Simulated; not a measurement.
# LaSi (Cmcm): a single-point run

Aim: a sound single-point run of LaSi (Cmcm). The structure is shown as the input types it.

Program: an electronic-structure code. Level of theory: DFT PBE, scalar-relativistic, plane waves, PAW. These are calculated values, not measurements.

1 further run of the same task is left out (it didn't finish).

## Step 1: Starting point

Symmetry: Cmcm, No. 63, orthorhombic system. The conventional cell has a = 4.587 Å, b = 13.464 Å, c = 6.639 Å, α = 90.00°, β = 90.00°, γ = 90.00°. Around La (site symmetry m2m) lie 6 Si at 3.17 to 3.23 Å. Around La (site symmetry m2m) lie 8 Si at 3.14 to 3.24 Å and 5 La at 3.60 to 3.79 Å. Around Si (site symmetry m) lie 2 Si at 2.48 to 2.60 Å and 7 La at 3.14 to 3.24 Å.

Coordinates:

```
La Si
1.0
     2.29330   -6.73219    0.00000
     2.29330    6.73219    0.00000
     0.00000    0.00000    6.63899
La Si
4 4
Direct
  0.27522 0.72478 0.25000
  0.72478 0.27522 0.75000
  0.55138 0.44862 0.25000
  0.44862 0.55138 0.75000
  0.09128 0.90872 0.93708
  0.90872 0.09128 0.06292
  0.90872 0.09128 0.43708
  0.09128 0.90872 0.56292
```

## Step 2: Input and run

Input file input.yaml:

```yaml
crystal:
  lattice:
    - [2.2932988327, -6.7321905657, 0.0]
    - [2.2932988327, 6.7321905657, 0.0]
    - [0.0, 0.0, 6.6389898985]
  atoms:
    - { symbol: La, position: [0.2752207989, 0.7247792011, 0.25] }
    - { symbol: La, position: [0.7247792011, 0.2752207989, 0.75] }
    - { symbol: La, position: [0.5513837945, 0.4486162055, 0.25] }
    - { symbol: La, position: [0.4486162055, 0.5513837945, 0.75] }
    - { symbol: Si, position: [0.0912828287, 0.9087171713, 0.9370757358] }
    - { symbol: Si, position: [0.9087171713, 0.0912828287, 0.0629242642] }
    - { symbol: Si, position: [0.9087171713, 0.0912828287, 0.4370757358] }
    - { symbol: Si, position: [0.0912828287, 0.9087171713, 0.5629242642] }
basis:
  ecutwfc: "50 eV"
  ecutrho_ratio: 4
kpoints:
  mp_grid: { grid: [8, 8, 4] }
hamiltonian:
  xc: pbe
scf:
  occupations: { method: gaussian, width: 0.05 }
  max_iter: 100
output:
  forces: true
  stress: true
```

On the command line:

```
$ dft run input.yaml --threads 4 --pin off --max-ram 8192MiB --backend cpu --events-out ev --progress --plain --runs-dir out
```

**Question.** How will this run end, and is anything wrong with its input?

The program finished normally, with warnings (cutoff below recommended). Its log warns: «basis.ecutwfc = 50 eV is below the records' recommended 420 eV ...»

The suspect setting: basis.ecutwfc is 50 eV. The basis cutoff is far too low: the plane waves can't represent the orbitals near the cores. The potentials' recommended cutoff is 420 eV.

The test: set basis.ecutwfc to 420.

Of two timed runs behind this (inputs of 8 atoms), the shorter took 0.93 s of wall time and the longer 67 s, on 4 threads of Arm Neoverse V1. Among them: PBE single point, 67 s. The hosts were shared, and the program was a development build.
